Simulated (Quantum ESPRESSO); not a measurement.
The system is YbSe.

```
CELL_PARAMETERS angstrom
0.00000 2.93350 2.93350
2.93350 0.00000 2.93350
2.93350 2.93350 0.00000
ATOMIC_POSITIONS crystal
Yb 0.00000 0.00000 0.00000
Se 0.50000 0.50000 0.50000
```

| Quantity | Value |
| --- | --- |
| Program | Quantum ESPRESSO 7.5 |
| Task | single point |
| Functional | PBEsol |
| Potentials or basis | SSSP 1.3 efficiency PBE |
| Cutoff | 748 eV |
| Density cutoff | 5987 eV |
| k mesh | 8 × 8 × 8 |
| Occupations | fermi-dirac, width 0.05 eV |
| Spin | collinear spin, ferromagnetic start |
| Starting moments | [1.0, 0.0] μB |

On this cell: pressure -4.3 GPa; largest force zero by symmetry; net moment 0.00 μB per cell; band gap on the k mesh none (metal or under the smearing width).

The same run follows on a disturbed copy (atoms moved at random, drawn with an rms of 0.05 Å):

```
Yb Se
1.0
     0.00000    2.93350    2.93350
     2.93350    0.00000    2.93350
     2.93350    2.93350    0.00000
Yb Se
1 1
Direct
  0.99685 0.99870 0.00634
  0.49521 0.50992 0.50002
```

Q: What changes?

A: The energy (extrapolated to zero smearing) moves by +1.4 meV/atom; pressure -4.3 GPa; largest force 0.142 eV/Å; net moment 0.00 μB per cell; band gap on the k mesh none (metal or under the smearing width).

Forces on the atoms (eV/Å):
```
Yb   0.052 -0.085  0.102
Se  -0.052  0.085 -0.102
```

Caveats: the potentials were made for another functional, which shifts forces and pressure; spin-orbit coupling is left out, which moves the levels of the heavy elements; without U or exact exchange the f levels are misplaced, which can close gaps and shift moments and volumes.

Cost: of two timed runs behind this (PBEsol single point; inputs of 2 atoms), the shorter took 2 min of wall time and the longer 9.4 min, on 2 MPI ranks of Arm Neoverse V1. Launch command of the longer: `OMP_NUM_THREADS=1 mpirun -n 2 pw.x -nk 2 -in pw.in > pw.out`. The hosts were shared with other jobs.
